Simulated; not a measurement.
Space group P6_3/mmc (No. 194). a = 2.931 Å, b = 2.931 Å, c = 7.786 Å, α = 90.00°, β = 90.00°, γ = 120.00°
```json
{"atom": "W", "site": "2d", "symmetry": "-6m2", "x": "0.3333", "y": "0.6667", "z": "0.7500"}
{"atom": "N", "site": "4e", "symmetry": "3m.", "x": "0.0000", "y": "0.0000", "z": "0.9097"}
```

Equation of state of this WN2 structure (not necessarily the ground state), with shape and atoms relaxed at each volume where symmetry leaves them free. Theory: DFT PBE, scalar-relativistic, plane waves, PAW.

Plane waves to 420 eV, a k mesh through Γ of 12×12×4 on the computed 6-atom cell and Gaussian smearing (0.02 eV); no spin polarisation.

```csv
V (Å³/atom),E − E(largest V) (meV/atom),P (GPa),gap on mesh (eV)
8.496,99.23,57.65,1.41
8.786,11.75,39.62,1.42
9.075,-45.62,24.26,1.37
9.365,-77.33,11.14,1.32
9.655,-87.19,0.00,1.27
9.944,-78.36,-9.51,1.22
10.234,-53.63,-17.62,1.17
10.620,0.00,-26.56,1.11
```

Fit a third-order Birch–Murnaghan equation to E(V).

V0 = 9.66 Å³/atom, B0 = 343 GPa, B0' = 4.3.

Spin-orbit coupling is left out, which matters for the bands of heavy elements.

Wall time of the runs with 6 atoms in the input, where recorded: PBE cell relaxation, 14 s on 4 threads of Arm Neoverse V1; PBE fixed-volume relaxation (7 runs), 36 to 61 s each on one thread of Intel Xeon Platinum 8259CL (Skylake/Cascade Lake). Each time covers all that its run computed. The hosts were shared, so the times are rough. The program was a development build.
